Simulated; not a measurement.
Theory: DFT PBE+D3(BJ), scalar-relativistic, plane waves, PAW. All cells share a 420 eV cutoff and Γ-centred k meshes spaced at most about 0.3 Å⁻¹ (about 0.25 or finer for metals, 2π included). No spin polarisation.

All energies are static (0 K, no zero-point motion).

Compare these two cells of CuTe, each relaxed at this level.

A.

```xyz
4
Lattice="3.1574 0.0000 0.0000 0.0000 3.9720 0.0000 0.0000 0.0000 6.8002" Properties=species:S:1:pos:R:3 pbc="T T T"
Cu    0.0000    1.9860    3.1105
Cu    1.5787    0.0000    3.6896
Te    0.0000    0.0000    1.4514
Te    1.5787    1.9860    5.3487
```

B.

```xyz
2
Lattice="3.7628 0.0000 0.0000 0.0000 3.7628 0.0000 0.0000 0.0000 3.0387" Properties=species:S:1:pos:R:3 pbc="T T T"
Cu    0.0000    0.0000    0.0000
Te    1.8814    1.8814    0.0000
```

Task: Which would you expect to be lower, and how large is the difference?

Result: A is lower, by 224 meV/atom. A has space group Pmmn (No. 59), 21.3 Å³/atom and no gap on its mesh; B has space group P4/mmm (No. 123), 21.5 Å³/atom and no gap. Counting Te atoms around Cu (those within 1.25 times the shortest such distance or 1.15 times the sum of covalent radii), A and B both have Cu 4. Origin: A, reached from a cell as deposited in COD, among other starts; B, invented.

These runs have no spin–orbit coupling, which can matter for Te. Cells relaxed within their symmetry can be saddle points.
